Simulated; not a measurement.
Crystal: Cl.

```
CELL_PARAMETERS angstrom
3.14500 -2.25000 0.00000
3.14500 2.25000 0.00000
0.00000 0.00000 8.21000
ATOMIC_POSITIONS crystal
Cl 0.37000 0.63000 0.40000
Cl 0.13000 0.87000 0.90000
Cl 0.63000 0.37000 0.60000
Cl 0.87000 0.13000 0.10000
```

| Quantity | Value |
| --- | --- |
| Program | unnamed code |
| Task | relaxation of cell and atoms |
| Functional | LDA |
| Potentials or basis | built-in PAW |
| Cutoff | 420 eV (not typed: the program's choice for these potentials) |
| k mesh | 7 × 7 × 4 |
| Occupations | fermi-dirac, width 0.05 eV |
| Spin | no spin polarisation |

At the start: volume 29.05 Å³/atom.

**Question.** How do energy, volume and symmetry change on relaxing?

**Answer.** It ends after 10 steps and the volume is 22.38 Å³/atom (-23.0 %); space group Cmce (No. 64, to 0.05 Å).

The path:
| step | energy change (eV) | largest force (eV/Å) | volume (Å³) |
| --- | --- | --- | --- |
| 1 | 0.0000 | 0.1909 | 116.19 |
| 2 | -0.1840 | 0.2571 | 103.95 |
| 3 | -0.2232 | 0.8267 | 91.67 |
| 4 | -0.3306 | 0.0261 | 88.72 |
| 5 | -0.3400 | 0.0297 | 89.22 |
| 6 | -0.3416 | 0.0563 | 89.41 |
| 7 | -0.3438 | 0.0290 | 89.20 |
| 8 | -0.3441 | 0.0060 | 89.42 |
| 9 | -0.3441 | 0.0012 | 89.51 |
| 10 | -0.3434 | 0.0014 | 89.51 |

Final structure:
```
Cl
1.0
     3.09302   -1.85685    0.00000
     3.09302    1.85685    0.00000
     0.00000    0.00000    7.79268
Cl
4
Direct
  0.36235 0.63765 0.38651
  0.13765 0.86235 0.88651
  0.63765 0.36235 0.61349
  0.86235 0.13765 0.11349
```

Caveat: the volume moved by over 15 %; the plane-wave basis is chosen anew once the cell has moved, so the energies of steps on either side of that aren't comparable; the volume moved by -23 % from the deposited cell, more than functionals usually miss; the PAW data sets come from PBE, with cores solved anew for the run's functional, which leaves a small shift of forces and pressure.

Timing: the LDA cell relaxation behind this (4 atoms in its input) took 48 s on 2 threads of Intel Xeon at 2.5 GHz (Skylake/Cascade Lake), with a peak memory of 0.42 GiB. Command: `dft run input.yaml --threads 2 --pin off --max-ram 5632MiB --backend cpu --events-out ev --progress --plain --runs-dir out`. The host was shared, and the program was a development build.
